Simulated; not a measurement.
# TlSe: levels along high-symmetry lines

```xyz
2
Lattice="3.7527 0.0000 0.0000 0.0000 3.7527 0.0000 0.0000 0.0000 3.7527" Properties=species:S:1:pos:R:3 pbc="T T T"
Tl    1.8763    1.8763    1.8763
Se    0.0000    0.0000    0.0000
```

Atoms are numbered in the order listed.

The conventional cell has a = 3.753 Å, b = 3.753 Å, c = 3.753 Å, α = 90.00°, β = 90.00°, γ = 90.00°. Around Tl (atom 1) lie 8 Se at 3.25 Å. Se (atom 2) has 8 Tl at 3.25 Å as nearest neighbours.

Structure from Materials Project entry mp-10647 (possibly hypothetical), not relaxed further.

All numbers below come from DFT, PBE, all-electron LAPW, Dirac equation with spin-orbit coupling.

Sampling and basis: a Γ-centred 9×9×9 k mesh, Fermi–Dirac smearing of 0.08 eV, basis error target 0.25 meV/atom, no spin polarisation.

Points in fractions of the reciprocal vectors of this cell: Γ (0, 0, 0), X (0, 0.5, 0), M (0.5, 0.5, 0), R (0.5, 0.5, 0.5). The path joins them by straight lines in the order Γ–X–M–Γ–R–X–R–M; legs that retrace an earlier one aren't tabulated. Energies are in eV from the Fermi level.

Task: Is there a gap?

Result: none: bands cross the Fermi level, a metal.

Task: List the levels between -14 and 8 eV at the symmetry points.

Result: 
Γ: -12.86 (×2), -11.83 (×4), -9.71 (×4), -9.52 (×2), -4.47 (×2), -1.40 (×2), -0.83 (×4), 6.31 (×4), 6.67 (×2)
X: -12.11 (×2), -11.84 (×2), -11.81 (×2), -9.72 (×2), -9.66 (×2), -9.58 (×2), -6.63 (×2), -0.15 (×2), 0.19 (×2), 1.17 (×2), 1.60 (×2), 4.96 (×2), 5.97 (×2), 7.12 (×2)
M: -12.31 (×2), -11.82 (×2), -11.26 (×2), -9.67 (×2), -9.55 (×2), -9.32 (×2), -4.25 (×2), -3.75 (×2), -3.66 (×2), 0.15 (×2), 5.03 (×2), 6.02 (×2), 7.80 (×2), 7.92 (×2)
R: -11.82 (×4), -11.30 (×2), -9.84 (×2), -9.56 (×4), -2.77 (×2), -1.98 (×2), -1.76 (×4), 0.27 (×2), 1.51 (×4)

Cost: the run behind this (2 atoms in its input) took 3.6 min of wall time on one thread (processor not recorded). The program was a development build.
